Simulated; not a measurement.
The system is CaNi3.

```
Ni Ca
1.0
     2.48857    1.43678    7.99706
    -2.48857    1.43678    7.99706
     0.00000   -2.87355    7.99706
Ni Ca
9 3
Direct
  0.50000 0.50000 0.50000
  0.33253 0.33253 0.33253
  0.66747 0.66747 0.66747
  0.58020 0.08266 0.58020
  0.58020 0.58020 0.08266
  0.08266 0.58020 0.58020
  0.41980 0.91734 0.41980
  0.41980 0.41980 0.91734
  0.91734 0.41980 0.41980
  0.00000 0.00000 0.00000
  0.14031 0.14031 0.14031
  0.85969 0.85969 0.85969
```

The cell is a database's computed one.

| Property | Result |
| --- | --- |
| Program | unnamed code |
| Task | relaxation of cell and atoms |
| Functional | PBEsol |
| Dispersion | D3(BJ) |
| Potentials or basis | built-in PAW |
| Cutoff | 420 eV (not typed: the program's choice for these potentials) |
| k mesh | 6 × 6 × 6 |
| Occupations | fermi-dirac, width 0.05 eV |
| Spin | collinear spin, ferromagnetic start |
| Starting moments | [1.0, 1.0, 1.0, 1.0, 1.0, 1.0, 1.0, 1.0, 1.0, 0.0, 0.0, 0.0] μB |

At the start: volume 14.30 Å³/atom.

**Question.** Where does the relaxation end?

**Answer.** It ends after 5 steps and the volume is 13.34 Å³/atom (-6.7 %); space group R-3m (No. 166, to 0.05 Å); moment 1.95 μB per cell.

Step by step:
```tsv
step	energy change (eV)	largest force (eV/Å)	volume (Å³)
1	0.0000	0.0783	171.56
2	-0.2847	0.1454	162.61
3	-0.3034	0.1606	159.63
4	-0.3077	0.0098	160.12
5	-0.3052	0.0100	160.12
```

Final structure:
```
Ni Ca
1.0
     2.42284    1.39883    7.87440
    -2.42284    1.39883    7.87440
     0.00000   -2.79766    7.87440
Ni Ca
9 3
Direct
  0.50000 0.50000 0.50000
  0.33258 0.33258 0.33258
  0.66742 0.66742 0.66742
  0.58068 0.08225 0.58068
  0.58068 0.58068 0.08225
  0.08225 0.58068 0.58068
  0.41932 0.91775 0.41932
  0.41932 0.41932 0.91775
  0.91775 0.41932 0.41932
  0.00000 0.00000 0.00000
  0.14052 0.14052 0.14052
  0.85948 0.85948 0.85948
```

Caveat: the plane-wave basis is chosen anew once the cell has moved, so the energies of steps on either side of that aren't comparable; the PAW data sets come from PBE, with cores solved anew for the run's functional, which leaves a small shift of forces and pressure.

Cost: the PBEsol+D3(BJ) cell relaxation behind this (12 atoms in its input) needed 4.7 min on 4 threads of Intel Xeon at 2.5 GHz (Skylake/Cascade Lake), with a peak memory of 1.5 GiB. Command: `dft run input.yaml --threads 4 --pin off --max-ram 11264MiB --backend cpu --events-out ev --progress --plain --runs-dir out`. The host was shared with other jobs. The program was a development build.
